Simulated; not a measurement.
Calculated with an electronic-structure code: SrMg₂Sb₂, single run

Run with:

```bash
dft run input.yaml --threads 1 --pin off --max-ram 2560MiB --backend cpu --events-out ev --progress --plain --runs-dir out
```

Input:

```yaml
crystal:
  lattice:
    - [4.705385, 0.0, 0.0]
    - [-2.352692, 4.074983, 0.0]
    - [0.0, 0.0, 7.838971]
  atoms:
    - { symbol: Mg, position: [0.3333, 0.6667, 0.6286] }
    - { symbol: Mg, position: [0.6667, 0.3333, 0.3714] }
    - { symbol: Sb, position: [0.3333, 0.6667, 0.2571] }
    - { symbol: Sb, position: [0.6667, 0.3333, 0.7429] }
    - { symbol: Sr, position: [0.0, 0.0, 0.0] }
  symmetry: { tolerance: 0.0003 }
kpoints:
  mp_grid: { grid: [5, 5, 3], shift: [0, 0, 0] }
magnetization:
  spin_polarized: false
scf:
  occupations: { method: fermi_dirac }
hamiltonian:
  pseudopotentials: { kind: paw }
  xc: rpbe
basis:
  ecutwfc: "600 eV"
output:
  forces: true
  stress: true
  eigenvalues: true
```

Origin of the cell: a database entry, scaled a little.

The smearing width isn't typed, so it takes its default of 0.1 eV.

Output (shortened):

```
SCF iter   1: F=—  HF=-20394.359414 eV  Δρ=2.32e-3  dr2=5.97e-3
SCF iter   2: F=—  HF=-20394.359875 eV  Δρ=1.10e-3  dr2=2.52e-3
SCF iter   3: F=—  HF=-20394.359864 eV  Δρ=5.49e-4  dr2=6.45e-4
SCF iter   4: F=—  HF=-20394.359978 eV  Δρ=1.32e-4  dr2=5.28e-5
SCF iter   5: F=—  HF=-20394.360067 eV  Δρ=4.71e-5  dr2=9.44e-6
SCF iter   6: F=—  HF=-20394.360072 eV  Δρ=1.38e-5  dr2=3.70e-7
SCF iter   7: F=-20394.360072 eV  HF=-20394.360072 eV  Δρ=5.53e-6  dr2=7.14e-8
SCF 1 converged in 7 iterations: F = -20394.360072 eV  dr2 = 7.14e-8
SCF converged after 7 iterations
Free energy (F): -20394.360072 eV
Harris-Foulkes:  -20394.360072 eV  (|F-HF|=1.62e-7)
Internal energy: -20394.359396 eV  (E = F + TS)
E sigma→0 (E₀):  -20394.359734 eV
Entropy (-TS):   -0.000677 eV (-0.135 meV/atom)
Fermi energy:    7.550976 eV
--- Per-component energies (eV) ---
  E_band       = -1181.187042
  E_kinetic    = 811.800684
  E_local      = -7689.265443  (includes V_loc(G=0)·N_el)
  E_nonlocal   = 1117.669132
  E_hartree    = 3049.540560
  E_xc         = -509.703761
  E_vxc        = -429.857759  (∫ρ·V_xc dr)
  E_paw        = -12463.235023  (= ΣΔE_a)
  E_vpaw       = -1090.620571  (= ΣTr[D̂ρ^β])
  E_aug_tail   = -0.000004  (compensation charges beyond the density's cutoff)
  E_ewald      = -4711.027935
  E_core_change = -0.137606  (= ΣΔE_core)
  E_smearing   = -0.000677  (= −TS)
  Σ components = -20394.360072   (vs F -20394.360072, Δ=0.00e0)
--- Forces (eV/Å), atoms counted from 1 ---
  atom   1  Mg     0.000000    -0.000000    -0.044576
  atom   2  Mg    -0.000000     0.000000     0.044576
  atom   3  Sb    -0.000000    -0.000000    -0.070794
  atom   4  Sb     0.000000     0.000000     0.070794
  atom   5  Sr     0.000000     0.000000     0.000000
  max |Σ_I F_I| component: 9.25e-18 eV/Å
--- Stress (GPa, compression-positive) ---
        2.469418       0.000000       0.000000
        0.000000       2.469418       0.000000
        0.000000       0.000000       2.074256
  P = ⅓ Tr σ = 2.3377 GPa (23.377 kbar)
```

Caveats: forces of this functional can be a tenth off on datasets made under PBE; no spin-orbit coupling, though heavy elements are present.

The run took 3.5 s of wall time on 1 CPU thread(s) of a shared host, from the program's own first density.
